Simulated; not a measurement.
**NMR crystallography of HgI2: given against relaxed positions**

Start: a COD entry, taken as it stands.

Space group Cmc2_1 (No. 36); a = 4.7336, b = 7.4083, c = 13.9430 Å.

```
site  Wyckoff  site symmetry       x       y       z
  Hg       4a            m..  0.5000  0.8414  0.0039
  I3       4a            m..  0.5000  0.5894  0.1368
  I5       4a            m..  0.5000  0.0931  0.8711
```

One atom of each set is listed; the run and its k-mesh use a cell of 6 atoms with edges of 4.40, 4.40, 13.94 Å.

Method: Kohn–Sham DFT, PBE, plane waves and PAW, scalar-relativistic, 420 eV cutoff, Γ-centred 8×8×3 k-points, Fermi–Dirac smearing 0.01 eV.

The largest force at the start is 0.32 eV/Å. Relaxing the ions at fixed cell moves them by 0.108 Å at most (atom 5, I) and 0.069 Å rms. End positions:

Hg (0.5000, 0.8484, 0.0039)
I3 (0.5000, 0.5891, 0.1374)
I5 (0.5000, 0.1076, 0.8705)

```
site  moved (Å)         first shell before               first shell after  V_zz before (10²¹ V/m²)  η before
  Hg      0.052  2 I at 2.63 Å, angle 180°  2 I at 2.67–2.68 Å, angle 180°                    -45.3      0.05
  I3      0.009             1 Hg at 2.63 Å                  1 Hg at 2.68 Å                     70.3      0.10
  I5      0.108             1 Hg at 2.63 Å                  1 Hg at 2.67 Å                     72.0      0.04
```

Problem. What are V_zz and η after the relaxation?

Solution. 

```tsv
site	V_zz after	η after	change of V_zz
Hg	-40.8	0.06	+4.47
I3	69.0	0.11	-1.29
I5	71.4	0.04	-0.59
```

The largest change of V_zz is on Hg, from -45.3 to -40.8. In per cent, |V_zz| changes by -10 on Hg, -2 to -1 on I (all sites that start above 0.5).

Spin–orbit coupling is left out, which by the program's warning shifts gradients at and beside Hg by some per cent, and by up to a factor of two.

Cost: of two timed runs behind this (inputs of 6 atoms), the shorter took 66 s of wall time and the longer 3.8 min, on one thread of Arm Neoverse V2. Launch command: `dft run input.yaml --threads 1 --pin off --max-ram 3072MiB --backend cpu --events-out ev --progress --plain --runs-dir out`. The hosts were shared, and the program was a development build.
